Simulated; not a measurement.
## Band edges of BaTe (Fm-3m)

```
CELL_PARAMETERS angstrom
0.00000 3.53122 3.53122
3.53122 0.00000 3.53122
3.53122 3.53122 0.00000
ATOMIC_POSITIONS crystal
Ba 0.00000 0.00000 0.00000
Te 0.50000 0.50000 0.50000
```

The conventional cell has a = 7.062 Å, b = 7.062 Å, c = 7.062 Å, α = 90.00°, β = 90.00°, γ = 90.00°. Ba (atom 1) is surrounded by 6 Te at 3.53 Å. Around Te (atom 2) lie 6 Ba at 3.53 Å.

Level of theory, where no other is named: r²SCAN, all-electron LAPW, scalar-relativistic. k mesh 6×6×6, fixed occupations, basis error target 1 meV/atom. The cell was relaxed by PAW under this functional, which moved its volume by +11 % from the database entry's.

Extrema are searched on a 10×10×10 mesh and refined by Newton steps; masses come from band slopes 0.005 Å⁻¹ away, 1/m* = (1/ħ²) d²E/dk², negative for holes (the finite step makes the lightest masses up to about 3 % heavy). k is in units of the reciprocal vectors.

Task: Where are the band edges, and is the gap direct?

Result: The valence maximum lies at Gamma (0.000, 0.000, 0.000) and the conduction minimum at X (0.000, -0.500, -0.500), so the generalised Kohn-Sham gap of 2.001 eV is indirect; the least direct gap on the mesh is 2.362 eV.

Task: What are the electron masses at the edge?

Result: The principal masses are 0.283, 0.283, 1.28 mₑ. One valley has a density-of-states mass (m₁m₂m₃)^(1/3) = 0.467; 3 valleys give N^(2/3) times that, 0.972; the direction-averaged conductivity mass 3/Σ(1/mᵢ) is 0.382 mₑ.

Task: Several bands lie at or near the hole edge, or its surface isn't an ellipsoid. What are the masses by direction?

Result: 

| direction | branch from the edge | its level at the point (eV from the edge) | m*/mₑ |
| --- | --- | --- | --- |
| 100 | 1 | 0.000 | -1.39 |
| 100 | 2 | 0.000 | -1.39 |
| 100 | 3 | 0.000 | -0.178 |
| 110 | 1 | 0.000 | -1.39 |
| 110 | 2 | 0.000 | -0.487 |
| 110 | 3 | 0.000 | -0.233 |
| 111 | 1 | 0.000 | -0.621 |
| 111 | 2 | 0.000 | -0.621 |
| 111 | 3 | 0.000 | -0.26 |
| 11-2 | 1 | 0.000 | -0.858 |
| 11-2 | 2 | 0.000 | -0.68 |
| 11-2 | 3 | 0.000 | -0.225 |

Task: Along the Cartesian direction 001 the conduction slope is 0.1348 eV·Å one step out. What is it four steps out, and what does that say?

Result: 0.5379 eV·Å, 3.991 times the first; a parabola would give 4, so the band is nearly parabolic here.

Task: What electronic dielectric constant and refractive index follow from the same bands (independent particles)?

Result: ε∞ = (5.62, 5.62, 5.62), so n ≈ √ε∞ = 2.37 (mean over directions) well under the gap and the normal reflectivity is ((n − 1)/(n + 1))² = 0.165. Local fields, left out here, lower ε∞ by several per cent.

Task: What gap does PAW give in the same cell?

Result: 2.002 eV, 1 meV from the LAPW value.

Task: Cells strained by ±0.5 % (all lengths, zz alone, equal engineering shears γ in yz, zx, xy; ions relaxed) give deformation potentials. How do the edge levels move, in eV per unit strain against the centre of the top valence set?

Result: 

```tsv
point	k	side	bands	level (eV)	d/dlnV	d/dε_zz	d/dγ	split/ε_zz	split/γ
Gamma	0.00 0.00 0.00	valence	3	0.000	0.00	0.00	0.00*	2.24	5.00
X	0.00 -0.50 -0.50	valence	2	-0.361	-0.04	-0.84	0.00*	1.65	4.28
X	0.00 -0.50 -0.50	conduction	1	2.001	1.84	1.75	0.00*	–	–
X	-0.50 -0.50 0.00	valence	2	-0.361	-0.04	1.55	0.00*	0.00	4.28
X	-0.50 -0.50 0.00	conduction	1	2.001	1.84	2.02	0.00*	–	–
L	-0.50 0.00 0.00	valence	2	-1.013	1.82	1.82	-1.37	0.45	5.82
L	-0.50 0.00 0.00	conduction	1	4.560	-1.40	-1.40	-0.58	–	–
L	-0.50 -0.50 -0.50	valence	2	-1.013	1.82	1.82	4.11	0.45	0.00
L	-0.50 -0.50 -0.50	conduction	1	4.560	-1.40	-1.40	1.75	–	–
```

For the triplet at Γ the single level moves against the pair by 3bε_zz and by 3√3 d (γ/2), so b = -0.75 eV and d = -1.92 eV.

Sets with another level within 0.15 eV are left out, since it mixes in under strain; the reference set stays in any case. Entries marked * vanish by symmetry to first order; what they show is the residue of the finite step. These cells use a basis error target of 0.5 meV/atom.

Known limits: no spin-orbit coupling on heavy atoms; semilocal gaps are low, and what follows the gap (onsets, screening, light masses) shifts with it; without spin-orbit coupling, bands that meet at the valence top are not the light and heavy holes of experiment; the frozen-core PAW files of the compared runs were fitted under PBE, their cores solved anew for this functional.

Run times: 12 timed runs behind this (inputs of 2 atoms) took 8.2 to 61 s of wall time each (median 16 s), on one thread of Arm Neoverse V1. Among them: r2SCAN band structure, 61 s. Launch command: `dft run input.yaml --threads 1 --pin off --max-ram 3072MiB --backend cpu --events-out ev --progress --plain --runs-dir out`. The hosts were shared, and the program was a development build.
